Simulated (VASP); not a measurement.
The system is BPO4.

```xyz
6
Lattice="-2.1660 2.1660 3.3200 2.1660 -2.1660 3.3200 2.1660 2.1660 -3.3200" Properties=species:S:1:pos:R:3 pbc="T T T"
P     0.0000    0.0000    0.0000
O     3.2057    0.5978   -0.8698
O     1.5682    1.0397    4.1898
O    -1.0397    1.5682    2.4502
O     0.5978    1.1263    0.8698
B     0.0000    2.1660    1.6600
```

| Property | Result |
| --- | --- |
| Program | VASP 6.6.1 |
| Task | relaxation of cell and atoms |
| Functional | PBE |
| Potentials or basis | VASP PAW PBE potentials, release 64 (P_GW, O_GW, B_GW) |
| Cutoff | 630 eV |
| k mesh | 9 × 9 × 9 |
| Occupations | fermi-dirac, width 0.05 eV |
| Spin | no spin polarisation |

At the start: pressure 9.0 GPa; volume 10.38 Å³/atom.

Q: How do energy, volume and symmetry change on relaxing?

A: Over 28 steps the energy falls by 21.0 meV/atom and the volume is 11.04 Å³/atom (+6.3 %); space group I-4 (No. 82, to 0.05 Å).

The path:
```
step  energy change (eV)  largest force (eV/Å)  pressure (GPa)  volume (Å³)
   1              0.0000                1.1703            9.02        62.30
   2              0.0876                1.6989           -7.43        67.73
   3             -0.1106                0.3085            1.15        64.48
   4             -0.1106                0.2899            1.28        64.44
   5             -0.1091                0.4816           -1.96        65.34
   6             -0.1152                0.1925           -0.25        64.85
   7             -0.1197                0.1160           -0.02        64.99
   8             -0.1217                0.0712            0.27        65.15
   9             -0.1228                0.0793            0.19        65.34
  10             -0.1232                0.1392            0.10        65.52
  11             -0.1237                0.1157            0.02        65.59
  12             -0.1248                0.0553           -0.21        65.80
  13             -0.1251                0.1300           -0.67        66.22
  14             -0.1253                0.0742           -0.43        66.04
  15             -0.1257                0.0471           -0.23        66.08
  16             -0.1259                0.0295           -0.01        66.13
  17             -0.1259                0.0273            0.06        66.14
  18             -0.1259                0.0275            0.15        66.16
  19             -0.1259                0.0273            0.11        66.15
  20             -0.1259                0.0272            0.09        66.15
  21             -0.1260                0.0191            0.08        66.17
  22             -0.1260                0.0449           -0.01        66.23
  23             -0.1260                0.0334            0.02        66.22
  24             -0.1260                0.0227           -0.01        66.24
  25             -0.1261                0.0190           -0.20        66.30
  26             -0.1261                0.0082           -0.13        66.28
  27             -0.1261                0.0093           -0.13        66.27
  28             -0.1261                0.0035           -0.05        66.26
```

Final structure:
```cif
data_structure
_symmetry_space_group_name_H-M 'P 1'
_symmetry_Int_Tables_number 1
_cell_length_a 4.5985
_cell_length_b 4.5985
_cell_length_c 4.5985
_cell_angle_alpha 122.251
_cell_angle_beta 122.251
_cell_angle_gamma 86.143
_cell_volume 66.26
loop_
_atom_site_label
_atom_site_type_symbol
_atom_site_fract_x
_atom_site_fract_y
_atom_site_fract_z
_atom_site_occupancy
P1 P 0.00000 0.00000 0.00000 1
O1 O 0.00520 0.61353 0.87305 1
O2 O 0.86785 0.99480 0.60833 1
O3 O 0.74048 0.13215 0.12695 1
O4 O 0.38647 0.25952 0.39167 1
B1 B 0.75000 0.25000 0.50000 1
```

Cost: the PBE cell relaxation behind this (6 atoms in its input) took 29 min of wall time on one MPI rank of AMD EPYC 9R14 (Zen 4). Launch command: `mpirun -np 1 vasp_std > vasp.out`. The host was shared, so the time is rough.
